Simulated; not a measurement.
# From three elastic constants to directional properties of YHg

Theory: DFT PBE, scalar-relativistic, plane waves, PAW. Plane waves to 420 eV; Γ-centred k mesh 12×12×12; Fermi-Dirac smearing of 0.15 eV. No spin polarisation.

Equilibrium structure at this level:
Space group Pm-3m (No. 221). a = 3.727 Å, b = 3.727 Å, c = 3.727 Å, α = 90.00°, β = 90.00°, γ = 90.00°
```
atom site symmetry x y z
   Y    1b m-3m  0.5000  0.5000  0.5000
  Hg    1a m-3m  0.0000  0.0000  0.0000
```

In a metal, frequencies and elastic constants depend on the k mesh and the smearing, soft modes and shear constants most. Spin–orbit coupling is left out, which can shift energies with elements as heavy as these.

With ions relaxed, on the cubic axes: C11 = 88.3, C12 = 53.0, C44 = 35.0 GPa. The density is 9.285 g/cm³.

**Question.** Is the crystal stable against strain, and how anisotropic is it?

**Answer.** Born's conditions hold: C11 + 2C12 = 194.3, C11 − C12 = 35.3 and C44 = 35.0 GPa are all positive. B = (C11 + 2C12)/3 = 64.8 GPa. The two shear moduli are C44 and C′ = (C11 − C12)/2 = 17.6 GPa, so Zener's ratio is A = C44/C′ = 1.98: the tetragonal shear C′ is the soft one, as in many fcc and bcc metals and zincblende crystals. The Cauchy pressure C12 − C44 is 18.0 GPa; it would vanish for pair forces between atoms on inversion centres at zero pressure, and a positive value is usual with metallic or many-body binding.

**Question.** Give the sound speeds along the three symmetry directions.

**Answer.** The Christoffel equation gives ρv² for each branch:
```csv
direction,branch,ρv²,GPa,v (m/s)
[100],L,C11,88.3,3083
[100],T (×2),C44,35.0,1940
[110],L,(C11 + C12 + 2C44)/2,105.6,3372
[110],"T, u ∥ [001]",C44,35.0,1940
[110],"T, u ∥ [1-10]",(C11 − C12)/2,17.6,1378
[111],L,(C11 + 2C12 + 4C44)/3,111.4,3463
[111],T (×2),(C11 − C12 + C44)/3,23.4,1588
```

**Question.** How does Young's modulus depend on direction?

**Answer.** Inverting gives S11 = 20.617, S12 = -7.735, S44 = 28.604 TPa⁻¹. Along a unit vector (l, m, n), 1/E = S11 − 2(S11 − S12 − S44/2)(l²m² + m²n² + n²l²), where the last bracket is 0, 1/4 and 1/3 for [100], [110] and [111]: E = 49, 74 and 89 GPa. With A > 1 the body diagonal is stiffest. For a film on (001), the biaxial modulus is C11 + C12 − 2C12²/C11 = 78 GPa and the normal strain is −2C12/C11 = -1.20 times the in-plane one.

Wall-clock times: PBE phonon run, 65 s; PBE elastic-constant run (2 atoms), 2.2 min. They ran on one thread (processor not recorded). This isn't a like-for-like benchmark. The program was a development build.
